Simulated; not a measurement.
Runs of the program on SiO2. The structure is hexagonal, space group P6_422 (No. 181). Conventional cell: a = 5.061 Å, b = 5.061 Å, c = 5.541 Å, α = 90.00°, β = 90.00°, γ = 120.00°. Si (site symmetry 222) has 4 O at 1.61 Å as nearest neighbours. Around O (site symmetry 2) lie 2 Si at 1.61 Å. The cell comes from a database or a generator and needn't be the stable form of this composition.

| task | level | cell | k mesh | cutoff (eV) | smearing | level | run kind | gap on the mesh (eV) | pressure (GPa) | relaxed volume (Å³/atom) | largest force (eV/Å) |
| --- | --- | --- | --- | --- | --- | --- | --- | --- | --- | --- | --- |
| band structure | HSE06 | as given | 6 × 6 × 4 | 420 | fixed | hse06 | scf | 7.51 | - | - | 0.02 |
| band structure | PBE0 | as given | 6 × 6 × 4 | 420 | fixed | pbe0 | scf | (b) | - | - | 0.02 |
| projected density of states | LDA | as given | 6 × 6 × 5 | 420 | fermi-dirac 0.05 eV | - | - | 5.44 | -1.7 | - | 0.02 |
| relaxation of cell and atoms | PBEsol | relaxed | 6 × 6 × 5 | 420 | fermi-dirac 0.05 eV | - | - | 5.54 | 0.0 | 13.80 | - |
| single point | HSE06 | as given | 4 × 4 × 4 | 420 | fermi-dirac 0.05 eV | - | - | 7.51 | - | - | 0.02 |
| band structure | r2SCAN | as given | 6 × 6 × 6 | 500 | fixed | r2scan | scf | 6.30 | 0.1 | - | 0.03 |
| relaxation of cell and atoms | LDA | relaxed | 6 × 6 × 5 | 420 | fermi-dirac 0.05 eV | - | - | (c) | 0.0 | 13.50 | - |
| relaxation of cell and atoms | r2SCAN | relaxed | 6 × 6 × 5 | 500 | fermi-dirac 0.05 eV | - | - | 6.29 | 0.0 | (a) | - |

Alike in all rows: potentials or basis built-in PAW; no spin polarisation.

Task: Fill in the values left out.

Result: (a) 13.65; (b) 8.27; (c) 5.49.

Caveats: the PAW data sets come from PBE, with cores solved anew for the run's functional, which leaves a small shift of forces and pressure; odd divisions of the mesh miss points on the zone boundary, where band edges often lie, so the gap on the mesh can be too wide (some runs); the plane-wave basis is chosen anew once the cell has moved, so the energies of steps on either side of that aren't comparable (some runs).

A k mesh can miss the band edges.

Not every run made on this cell is shown here.

Run times: 8 timed runs behind this (inputs of 9 atoms) took 8.4 to 86 s of wall time each (median 21 s), on 2 to 4 threads of various AMD EPYC, Arm Neoverse and Intel Xeon processors, plus one NVIDIA H100 GPU for 3 of the runs. Among them: r2SCAN band structure, 8.4 s on 2 threads; PBEsol cell relaxation, 12 s on 4 threads; LDA cell relaxation, 19 s on 4 threads; r2SCAN cell relaxation, 35 s on 4 threads; PBE0 band structure, 72 s on one NVIDIA H100 GPU, with 2 threads; HSE06 band structure, 86 s on one NVIDIA H100 GPU, with 2 threads. Each time covers all that its run computed. The hosts were shared, so the times are rough. The program was a development build.
